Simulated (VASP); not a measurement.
ZrTiN2: equation of state with PBE

Crystal: ZrTiN2.

```
Zr Ti N
1.0
     1.57391    0.90870    5.11815
    -1.57391    0.90870    5.11815
     0.00000   -1.81740    5.11815
Zr Ti N
1 1 2
Direct
  0.50000 0.50000 0.50000
  0.00000 0.00000 0.00000
  0.25633 0.25633 0.25633
  0.74367 0.74367 0.74367
```

The cell comes from a database or a generator and needn't be the stable form of this composition.

* Program: VASP 6.6.1
* Task: equation of state
* Functional: PBE
* Potentials or basis: VASP PAW PBE potentials, release 64 (Zr_sv, Ti_sv, N)
* Cutoff: 520 eV
* k mesh: 10 × 10 × 10
* Occupations: fermi-dirac, width 0.05 eV
* Spin: no spin polarisation

| Item | Value |
| --- | --- |
| Equilibrium volume | 10.88 Å³/atom |
| Bulk modulus at fixed shape and positions | 258 GPa |
| Pressure derivative of the bulk modulus | 4.3 |

Energy against volume, from the lowest point:
```csv
volume (Å³/atom),energy (meV/atom)
10.321,24.74
10.541,8.36
10.760,0.39
10.980,0.00
11.200,6.42
11.419,18.95
11.639,36.99
```

All runs of the series together: 37 min on 1 thread of Intel(R) Xeon(R) Platinum 8488C (Sapphire Rapids), with other jobs on the host.

Caveat: the cell was scaled at fixed shape and fractional positions, which overstates the stiffness of a crystal with free parameters, most of all of layers and chains.
